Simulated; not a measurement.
Computed with DFT PBE, scalar-relativistic, plane waves, PAW. All cells share a 420 eV cutoff and Γ-centred k meshes spaced at most about 0.3 Å⁻¹ (about 0.25 or finer for metals, 2π included). No spin polarisation.

These are static total energies at zero pressure.

Question: Order these relaxed structures of LiBe by energy, lowest first, with the energy over the lowest of them.
A.

```
CELL_PARAMETERS angstrom
3.92292 -1.93610 0.00000
3.92292 1.93610 0.00000
-2.63766 0.00000 5.97765
ATOMIC_POSITIONS crystal
Li 0.00000 0.00000 0.00000
Li 0.73692 0.73692 0.64530
Li 0.00000 0.00000 0.50000
Li 0.26308 0.26308 0.35470
Be 0.75976 0.75976 0.10135
Be 0.49611 0.49611 0.18360
Be 0.50389 0.50389 0.81640
Be 0.24024 0.24024 0.89865
```

B.

```
CELL_PARAMETERS angstrom
2.39412 0.00000 0.00000
-1.19706 2.07336 0.00000
0.00000 0.00000 4.35652
ATOMIC_POSITIONS crystal
Li 0.00000 0.00000 0.00000
Be 0.66667 0.33333 0.50000
```

C.

```
CELL_PARAMETERS angstrom
2.44425 0.00000 0.00000
-1.22212 2.11678 0.00000
0.00000 0.00000 8.65428
ATOMIC_POSITIONS crystal
Li 0.33333 0.66667 0.85569
Li 0.66667 0.33333 0.14431
Be 0.33333 0.66667 0.39748
Be 0.66667 0.33333 0.60252
```

D.

```
CELL_PARAMETERS angstrom
2.27848 0.00000 0.00000
1.10717 2.20416 0.00000
0.42440 0.02340 4.30124
ATOMIC_POSITIONS crystal
Li 0.01041 0.93511 0.00004
Be 0.32292 0.39822 0.49995
```

Answer: A (0 meV/atom), C (53 meV/atom), D (70 meV/atom), B (82 meV/atom). Forms: A C2/m; C P-3m1; D P1; B P-6m2. Counting all near atoms (those within 1.25 times the shortest distance at each site; a plus sign parts nearer from farther groups; a slash parts the counts of unlike sites): A has Li 12/8+4/13, Be 8/10; C has Li 9+3, Be 12; D has Li 12, Be 12; B has Li 12, Be 12. Origin: A, B and C, invented; D, invented, then shaken at random and relaxed again. The lowest form computed isn't among them: it has space group Pmmn (No. 59), 12.1 Å³/atom, is reached from a Materials Project cell (its symmetry changed) and lies 48 meV/atom below the best shown. Even the lowest of the cells shown lies +0.19 eV/atom against the elements.

The k mesh leaves some 4 meV/atom of noise in the energy of each metallic cell. Cells relaxed within their symmetry can be saddle points. Some structure types and database cells were kept out of the candidates from the start, so a known form may be missing.
